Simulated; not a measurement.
Ge: the effect of target pressure

The system is Ge.

```xyz
2
Lattice="1.4881 -2.5947 0.0000 1.4881 2.5947 0.0000 0.0000 0.0000 4.7276" Properties=species:S:1:pos:R:3 pbc="T T T"
Ge    1.4881    0.8643    1.1819
Ge    1.4881   -0.8643    3.5457
```

This isn't the form of Ge at room conditions, which is diamond.

Alike in all runs:

| Item | Value |
| --- | --- |
| Program | unnamed code |
| Task | relaxation of cell and atoms |
| Functional | PBEsol |
| Potentials or basis | all-electron LAPW, scalar-relativistic |
| Basis error allowed | 0.001 eV/atom |
| k mesh | 10 × 10 × 6 |
| Occupations | fermi-dirac, width 0.05 eV |
| Spin | no spin polarisation |

Each run relaxes the cell or the atoms first.

```tsv
target pressure	relaxed volume (Å³/atom)
0 GPa	?
5 GPa	17.39
10 GPa	16.62
20 GPa	15.45
30 GPa	14.62
```

What does the run with target pressure 0 GPa give?

Relaxed volume 18.36 Å³/atom.

Worked out: In Murnaghan's law V^(-B') rises as a straight line in P. The other rows fit best with B' = 4.0, V0 = 18.39 Å³/atom and B0 = 80 GPa, which gives 18.39 Å³/atom at 0 GPa, against the run's 18.36.

Caveats: the volume moved by over 15 % (some runs).

Time and hardware: 5 timed runs behind this (PBEsol cell relaxation; inputs of 2 atoms) took 4.8 to 6.5 min of wall time each (median 5.4 min), on one thread of Arm Neoverse V2. The hosts were shared with other jobs. The program was a development build.
